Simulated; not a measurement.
Method: DFT PBE, scalar-relativistic, plane waves, PAW. Settings: cutoff 420 eV, Γ-centred meshes spaced at most about 0.3 Å⁻¹, and about 0.25 Å⁻¹ or finer for metals (2π included), Gaussian smearing. No spin polarisation.

Each guess is relaxed in cell and atoms at zero pressure, on a coarse mesh first where it starts far from rest and then on a converged one. The steps can't lower the symmetry of the start, but it can rise. Energies are static (0 K, no zero-point motion).

This guess for NbTe₂ isn't its lowest structure:

```xyz
6
Lattice="-3.8173 3.8173 3.0875 3.8173 -3.8173 3.0875 3.8173 3.8173 -3.0875" Properties=species:S:1:pos:R:3 pbc="T T T"
Nb    0.0000    0.0000    3.0875
Nb    3.8173    0.0000    1.5438
Te    3.8173    1.9087    0.7719
Te    0.0000    1.9087    3.8594
Te    1.9086    3.8173   -0.7719
Te    1.9086    0.0000    2.3156
```

Task: Where does the relaxation end?

Result: I4_1/amd at 30.0 Å³/atom → Fd-3m (beta-cristobalite type) at 73.0 Å³/atom. Conventional cell: a = 12.054 Å. Nb is surrounded by 4 Te at 2.61 Å; Te is surrounded by 2 Nb at 2.61 Å.

```yaml
crystal:
  lattice:
    - [0.00000, 6.02709, 6.02709]
    - [6.02709, 0.00000, 6.02709]
    - [6.02709, 6.02709, 0.00000]
  atoms:
    - { symbol: Nb, position: [0.50000, 0.50000, 0.50000] }
    - { symbol: Nb, position: [0.75000, 0.75000, 0.75000] }
    - { symbol: Te, position: [0.62500, 0.62500, 0.12500] }
    - { symbol: Te, position: [0.62500, 0.62500, 0.62500] }
    - { symbol: Te, position: [0.62500, 0.12500, 0.62500] }
    - { symbol: Te, position: [0.12500, 0.62500, 0.62500] }
```

Task: Compare it with the lowest NbTe₂ structure at this level.

Result: It lies 0.62 eV/atom above the lowest of the 10 forms computed, a structure that the Crystallography Open Database (COD) lists. Space group C2/m (No. 12), monoclinic, a = 15.168 Å, b = 3.656 Å, c = 9.684 Å, β = 112.3°. Nb on a site of symmetry m is surrounded by 6 Te at 2.69–2.93 Å and 2 Nb at 3.32 Å; Nb on a site of symmetry 2/m has 6 Te at 2.85–2.90 Å, 4 Nb at 3.32 Å and 2 Nb at 3.66 Å; Te on its first site is surrounded by 3 Nb at 2.86–2.93 Å; around Te on its second site lie 3 Nb at 2.76–2.90 Å; 1 more site not described. That form has 27.6 Å³/atom and no gap on its mesh, nor has the guess's end. Counting Te atoms around Nb (those within 1.25 times the shortest such distance or 1.15 times the sum of covalent radii), the guess's end has Nb 4 and the lowest form has Nb 6.

No dispersion correction is applied, so the spacing and binding between layers, chains or molecules are poorly described (C2/m), and this can change margins and order among such cells. These runs have no spin–orbit coupling, which can matter for Te. Some structure types and database cells were kept out of the candidates from the start, so a known form may be missing.
